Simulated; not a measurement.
# Bi2Se3 with indium replacing Bi — gradients around a point defect

Defect: indium replacing Bi, neutral cell, 20 atoms; a supercell of Bi2Se3 (space group R-3m) built from an entry of the Crystallography Open Database (COD), with the ions relaxed around the defect (PBE).

Space group Cm (No. 8); a = 14.3518, b = 8.2860, c = 9.8405 Å, β = 104.07°.

```
site  Wyckoff  site symmetry       x       y       z
  In       2a              m  0.1997  0.0000  0.1979
 Bi2       4b              1  0.4504  0.2497  0.2020
 Bi4       2a              m  0.7002  0.0000  0.2020
 Bi5       2a              m  0.2992  0.0000  0.8012
 Bi6       4b              1  0.5506  0.2511  0.7997
 Bi8       2a              m  0.8002  0.0000  0.8005
 Se9       2a              m  0.0080  0.0000  0.0056
Se10       4b              1  0.2473  0.2390  0.0062
Se12       2a              m  0.4998  0.0000  0.9994
Se13       2a              m  0.1058  0.0000  0.6333
Se14       4b              1  0.3551  0.2533  0.6369
Se16       2a              m  0.6083  0.0000  0.6348
Se17       2a              m  0.3863  0.0000  0.3570
Se18       4b              1  0.6457  0.2594  0.3561
Se20       2a              m  0.8943  0.0000  0.3667
```

One atom of each set is listed; the run and its k-mesh use a cell of 20 atoms with edges of 9.84, 19.68, 19.68 Å.

The numbers come from a DFT calculation (PBE, plane waves and PAW, scalar-relativistic, 420 eV cutoff, Γ-centred 5×3×3 k-points, Fermi–Dirac smearing 0.01 eV).

V_zz is the principal component of the electric field gradient with the largest magnitude, η = (V_xx − V_yy)/V_zz and C_Q = eQV_zz/h.

Moments used: Q(115In) = 772.0 mb; Q(209Bi) = -516.0 mb. A dash for C_Q marks nuclei without such a moment.

The last gradient column comes from a run on the pure host: its own cell of 5 atoms at the same lattice, PBE, 9×9×9 k-points, ions relaxed with PBE. Small differences can come from the two k-meshes.

Q: List the sites by distance from the defect with their parameters.

A: The run is not spin-polarised.

| site | atoms alike | distance (Å) | to the next image (Å) | V_zz (10²¹ V/m²) | η | C_Q (MHz) | V_zz (η) in the pure host |
| --- | --- | --- | --- | --- | --- | --- | --- |
| In | 1 | 0.00 | 8.29 | 2.82 | 0.10 | 52.6 | Bi 0.67 (0.00) |
| Se18 | 2 | 2.75 | 6.57 | -5.95 | 0.21 | – | -1.25 (0.00) |
| Se17 | 1 | 2.76 | 6.58 | -5.71 | 0.40 | – | -1.25 (0.00) |
| Se10 | 2 | 2.93 | 6.66 | 5.31 | 0.73 | – | 7.30 (0.00) |
| Se9 | 1 | 2.94 | 6.66 | 5.28 | 0.80 | – | 7.30 (0.00) |
| Bi2 | 2 | 4.14 | 4.14 | 1.59 | 0.70 | -19.8 | 0.67 (0.00) |
| Bi4 | 1 | 4.14 | 4.14 | 1.76 | 0.12 | -22.0 | 0.67 (0.00) |
| Bi5 | 1 | 4.47 | 5.76 | -2.15 | 0.97 | 26.9 | 0.67 (0.00) |
| Bi6 | 2 | 4.48 | 7.07 | 2.95 | 0.96 | -36.8 | 0.67 (0.00) |
| Se13 | 1 | 4.79 | 5.39 | -0.46 | 0.67 | – | -1.25 (0.00) |
| Se14 | 2 | 4.83 | 6.77 | 3.45 | 0.53 | – | -1.25 (0.00) |
| Se20 | 1 | 5.05 | 5.05 | -1.17 | 0.40 | – | -1.25 (0.00) |
| Bi8 | 1 | 6.10 | 6.11 | -3.15 | 0.63 | 39.3 | 0.67 (0.00) |
| Se16 | 1 | 6.33 | 6.33 | 3.25 | 0.42 | – | -1.25 (0.00) |

The nearest sites are listed, then the nearest (where missing) and the farthest of each element: 14 of 15 sites, with |V_zz| up to 7.04 on the others.

Against the pure host, among the host's own atoms, the gradient tensor moves most on Se18 at 2.75 Å, by 4.77 along its most changed direction (V_zz from -1.25 to -5.95); on Se16, the farthest listed (6.33 Å), it moves by 2.88. On Bi4, Bi5, Se14 and Se16 the largest value lies along another axis than in the host, so the two V_zz can't be compared directly. On Bi8 the defect's part outweighs the host's, and V_zz turns sign along the same axis.

The impurity has 6 Se at 2.75–2.94 Å.

The defect repeats with the cell of 20 atoms, so it feels its images. Bi2, Bi4, Se20, Bi8 and Se16 lie about as near to a second image as to the first, so V_zz and η there (zeros too) aren't those beside a lone defect. The relaxation keeps the site symmetry m of the start, so the impurity can move only within its mirror plane; a start off the site could end lower. The shape of the repeated cell lowers the symmetry of the defect's site from 3m to m, so η and the spread among like neighbours partly reflect the cell. Spin–orbit coupling is left out, which by the program's warning shifts gradients at and beside heavy atoms such as Bi by some per cent, and by up to a factor of two. With a gap of 0.5 eV on this mesh, small gradients can still move by 0.1 × 10²¹ V/m² or more as the k-mesh gets denser. Where η is near 1 the sign of V_zz means little.

Timing: of two timed runs behind this (inputs of 5 to 20 atoms), the shorter took 76 s of wall time and the longer 2 min, on 1 to 4 threads of AMD EPYC 9R45 (Zen 5) or Arm Neoverse V2. Launch command of the longer: `dft run input.yaml --threads 4 --pin off --max-ram 8192MiB --backend cpu --events-out ev --progress --plain --runs-dir out`. The machines were shared, and the program was a development build.
